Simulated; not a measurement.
**BaS: how the settings move a single-point run**

Aim: see which settings change the result for BaS, by how much, and at what cost.

Computed with an electronic-structure code (reference: DFT, PBEsol, all-electron LAPW, scalar-relativistic; levels and slopes on a fine mesh, independent-particle optical spectra, unless a step's input says otherwise).

**1. Starting point**

It takes space group Fm-3m (No. 225, cubic). The conventional cell has a = 6.333 Å, b = 6.333 Å, c = 6.333 Å, α = 90.00°, β = 90.00°, γ = 90.00°. Ba (site symmetry m-3m) is surrounded by 6 S at 3.17 Å. S (site symmetry m-3m) is surrounded by 6 Ba at 3.17 Å.

As a file:

```xyz
2
Lattice="0.0000 3.1663 3.1663 3.1663 0.0000 3.1663 3.1663 3.1663 0.0000" Properties=species:S:1:pos:R:3 pbc="T T T"
Ba    0.0000    0.0000    0.0000
S     3.1663    3.1663    3.1663
```

**2. Baseline**

Contents of input.yaml:

```yaml
crystal:
  lattice:
    - [0.0, 3.16629660031, 3.16629660031]
    - [3.16629660031, 0.0, 3.16629660031]
    - [3.16629660031, 3.16629660031, 0.0]
  atoms:
    - { symbol: Ba, position: [0.0, 0.0, 0.0] }
    - { symbol: S, position: [0.5, 0.5, 0.5] }
kpoints:
  mp_grid: { grid: [8, 8, 8] }
scf:
  occupations: { method: fixed }
hamiltonian:
  xc: pbesol
  pseudopotentials: { kind: all_electron, lapw: { basis_error: 0.001 } }
output:
  forces: true
  stress: true
  eigenvalues: true
  eigenstates:
    nscf_kmesh: { grid: [12, 12, 12] }
    de_dk: true
    e_range: [-9, 12.03837852278]
  optics:
    e_range: [0, 20]
    de: 0.2
    sigma: 0.2
    bands: { spectra_wanted_up_to: 20 }
    nscf_kmesh: { grid: [12, 12, 12] }
checkpoint:
  write: ck
  write_wavefunctions: false
```

Started as:

```console
$ dft run input.yaml --threads 1 --pin off --max-ram 3072MiB --backend cpu --events-out ev --progress --plain --runs-dir out
```

**3. Variant: mp_grid.grid [3, 3, 3], occupations.method cold, occupations.width 0.3, mixing.algorithm anderson, mixing.beta 0.7, mixing.ndim 4**

input.yaml: that of step 2 with these lines changed.

```diff
@@ -9,5 +9,6 @@
 kpoints:
-  mp_grid: { grid: [8, 8, 8] }
+  mp_grid: { grid: [3, 3, 3] }
 scf:
-  occupations: { method: fixed }
+  occupations: { method: cold, width: 0.3 }
+  mixing: { algorithm: anderson, beta: 0.7, ndim: 4 }
 hamiltonian:
```

Q: Predict the outcome of this session. Wanted: for each run, ending; energy change; pressure; gap; force.

The runs gave:

| run | ending | energy change | pressure (GPa) | gap (eV) | force (eV/Å) | cycles | time |
| --- | --- | --- | --- | --- | --- | --- | --- |
| reference | converged | 0 | 0.0 | 2.04 | 0.00 | - | 53 s |
| 1: mp_grid.grid [3, 3, 3], occupations.method cold, occupations.width 0.3, mixing.algorithm anderson, mixing.beta 0.7, mixing.ndim 4 | converged | +16.8 meV/atom (σ→0) | 0.2 | 2.33 | 0.00 | 12 | 53 s |

Residual by cycle in the longest SCF loop of each run; runs are numbered as in the table. The quantity is the density residual dr2, in eV.

| cycle | reference | run 1 |
| --- | --- | --- |
| 1 | 1.06 | 1.09 |
| 2 | 0.0298 | 0.0335 |
| 3 | 0.029 | 0.0742 |
| 4 | 9.8e-4 | 6.0e-4 |
| 5 | 2.0e-5 | 1.1e-4 |
| 6 | 2.4e-7 | 1.4e-5 |
| 7 | 3.5e-9 | 3.0e-6 |
| 8 | 5.7e-11 | 2.7e-7 |
| 9 | 2.1e-13 | 5.4e-8 |
| 10 | - | 1.3e-10 |
| 11 | - | 2.4e-11 |
| 12 | - | 3.4e-12 |

Changing the k-point mesh, smearing and mixing moves the energy by +16.8 meV/atom (σ→0 values), and the gap on the mesh goes from 2.04 to 2.33 eV. More than one kind of setting changed, and this run alone doesn't tell their shares apart. A gap read on a mesh depends on which points the mesh holds, and a coarse mesh shifts the density too. The gap of the reference lacks spin-orbit coupling, though the cell holds Ba.

These are semilocal Kohn-Sham gaps, which aren't the measured quantity. Such gaps usually fall short of the measured ones.

**Sources of the measured values.**

Barium sulfide (BaS), rock-salt phase: experimental values

The values concern crystalline BaS in the rock-salt structure (Fm-3m), the stable form at ambient pressure. All except the X-ray emission energy are compiled in reference works and serve as general benchmarks, not as fine tests.

The cubic cell edge is 6.3875 Å at 294.15 K [5]; other compiled values are 6.384 Å [3] and 6.39 Å [4]. Thermal expansion makes the room-temperature edge larger than that of a static lattice at zero kelvin, by roughly 0.01–0.02 Å, and zero-point motion adds a smaller expansion. The compiled density is 4.25 g/cm³ [14], slightly below the value of about 4.3 g/cm³ that the cell edge implies.

The standard enthalpy of formation from the elements is −460.2 kJ/mol at 298 K [7], also compiled as −460 kJ/mol [8] and −460.0 kJ/mol [9]. The standard entropy is 78.2 ± 1.3 J/(K mol) at 298 K [1], with the same central value in a second work [2]. The molar heat capacity Cp is 49.4 J/(K mol) at 298.15 K [12].

At 2 K, the indirect gap from the valence band at Γ to the conduction band at X is 3.806 eV, and the direct gaps are 3.941 eV at X and 5.229 eV at Γ [3]. These are optical energies, probably of excitonic structures, so the corresponding quasiparticle gaps should be somewhat larger. A band gap of 3.78 eV is also compiled [11]. The excitonic absorption edge, read at the point of maximum slope, lies at approximately 4 eV [10]. Exciton binding places such an edge below the corresponding quasiparticle gap, and zero-point motion is expected to lower it further relative to a static-lattice calculation.

For the infrared-active mode, one work gives TO and LO wavenumbers of 158 and 230 cm⁻¹ [6], another 150 and 246 cm⁻¹ from infrared reflection [3]. The LO–TO splitting is thus 72 or 96 cm⁻¹. The static dielectric constant from infrared reflection is 11.3 [3].

In soft X-ray emission at the S L2,3 edge, a feature at about 147.1 ± 0.1 eV is assigned to emission involving bands derived from Ba 5p, after alignment of the measured and calculated energy scales [15]. The sample was commercial 99.7% powder, pressed on carbon tape and handled without air exposure. This is an absolute emission energy, not a depth below the valence band maximum.

Three values call for caution. A doublet splitting of 0.17 eV at the absorption edge is ascribed to the Γ exciton [10], but the edge lies near the direct gap at X, far below that at Γ, so the label is doubtful. An old cohesive energy of 226 kcal/mol, relative to neutral atoms [16], exceeds the roughly 220 kcal/mol implied by the formation enthalpy and usual atomization data. The dielectric constant of 19.27 at 1 MHz [13] is an old value, well above the later 11.3, and is unsuitable as a benchmark.

Sources

[1] a printed reference work, on thermochemical data of barium and beryllium compounds
[2] a printed reference work, on standard thermodynamic properties of inorganic substances
[3] a printed reference work, on optical properties of alkaline earth chalcogenide phosphors
[4] a printed reference work, on common cubic crystal structures and lattice constants
[5] a printed reference work, on lattice parameters of rock-salt type crystals
[6] a printed reference work, on refractive indices and optical phonon modes of crystals
[7] a printed reference work, on standard thermochemical data of inorganic substances
[8] a printed reference work, on thermodynamic functions of common elements and compounds
[9] a printed reference work, on standard thermodynamic data of inorganic compounds
[10] a printed reference work, on vacuum ultraviolet spectra of alkaline-earth sulphides
[11] a printed reference work, on electroluminescence in alkaline earth sulphide phosphors
[12] a printed reference work, on standard thermochemical properties of inorganic substances
[13] a printed reference work, on properties of refractory silicides, sulfides and tellurides
[14] a printed reference work, on physical properties of inorganic compounds
[15] "Satellite-Dominated Sulfur L2,3 X-ray Emission of Alkaline Earth Metal Sulfides" (2023, doi:10.1021/acsomega.2c07228)
[16] a printed reference work, on cohesive energies of ionic crystals

Cost: two timed runs behind this (inputs of 2 atoms) took 53 s of wall time each, on one thread of Arm Neoverse V1. Of these: PBEsol band structure, 53 s. The hosts were shared with other jobs. The program was a development build.
